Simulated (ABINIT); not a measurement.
Set up this calculation in ABINIT 10.8.3 (patched build), as the native input.

```
Task                                            : band structure
Functional                                      : WC
Potentials or basis                             : JTH PAW PBE v2.0
Cutoff                                          : 626 eV
k mesh                                          : 8 × 8 × 8
Occupations                                     : fermi-dirac, width 0.05 eV
Spin                                            : no spin polarisation
Fine-grid cutoff                                : 1224.51 eV
Exchange and correlation inside the PAW spheres : full angular mesh (pawxcdev 0, this build's default; the released program takes 1)
```

The system is BaF2 (Frankdicksonite).

```
Ba F
1.0
     0.00000    3.10005    3.10005
     3.10005    0.00000    3.10005
     3.10005    3.10005    0.00000
Ba F
1 2
Direct
  0.00000 0.00000 0.00000
  0.75000 0.75000 0.75000
  0.25000 0.25000 0.25000
```

These files were run (other wordings do the same):

run.abi

```
# Datasets: ground state, then fixed potential
ndtset 2

# Pseudopotentials
pp_dirpath "./"
pseudos "Ba.GGA_PBE-JTH.xml, F.GGA_PBE-JTH.xml"

# Structure
acell 8.2848101991 8.2848101991 8.2848101991
rprim
     0.0000000000     0.7071067812     0.7071067812
     0.7071067812     0.0000000000     0.7071067812
     0.7071067812     0.7071067812     0.0000000000
ntypat 2
znucl 56 9
natom 3
typat 1 2 2
xcart
     0.0000000000     0.0000000000     0.0000000000
     8.7873682090     8.7873682090     8.7873682090
     2.9291227363     2.9291227363     2.9291227363

# Plane-wave basis
ecut 23.0
pawecutdg 45.0

# Exchange and correlation
ixc 23

# Bands and occupations
occopt 3
tsmear 0.05 eV

# SCF cycle
nstep 100

# Output
iomode 3
prtwf 0
prteig 0
prtebands 0
prtden1 1

# Dataset 1
kptopt1 1
ngkpt1 8 8 8
nshiftk1 1
shiftk1 0.0 0.0 0.0
nband1 16
tolvrs1 1.0e-9

# Dataset 2: bands along G-X-W-K-G-L-U-W-L-K
iscf2 -2
getden2 1
nband2 22
nbdbuf2 4
tolwfr2 1.0e-11
kptopt2 -9
ndivsm2 5
prteig2 1
kptbounds2
     0.0000000000     0.0000000000     0.0000000000
     0.5000000000     0.0000000000     0.5000000000
     0.5000000000     0.2500000000     0.7500000000
     0.3750000000     0.3750000000     0.7500000000
     0.0000000000     0.0000000000     0.0000000000
     0.5000000000     0.5000000000     0.5000000000
     0.6250000000     0.2500000000     0.6250000000
     0.5000000000     0.2500000000     0.7500000000
     0.5000000000     0.5000000000     0.5000000000
     0.3750000000     0.3750000000     0.7500000000
```

Potentials or basis: JTH PAW PBE v2.0.

Launch:

```console
$ abinit run.abi > log 2>&1
```

Results of the run:

| Property | Result |
| --- | --- |
| Pressure | -0.9 GPa |
| Band gap on the k mesh | 6.80 eV, indirect (least direct gap 6.88 eV) |
| Band gap along the path | 6.80 eV, indirect (least direct gap 6.88 eV) |
| Valence electrons inside the program's atomic spheres | Ba 6.50; F 5.65 |

Caveat: this set's barium file shifts pressures by 1.5 GPa and gaps by 0.1 eV against other sets; the PAW data sets were made with another functional, which shifts forces and pressure a little; spin-orbit coupling is left out, which moves the levels of the heavy elements.

Run time: 83 s on 1 thread of Arm Neoverse V1, on a shared host, peak memory 0.18 GiB.
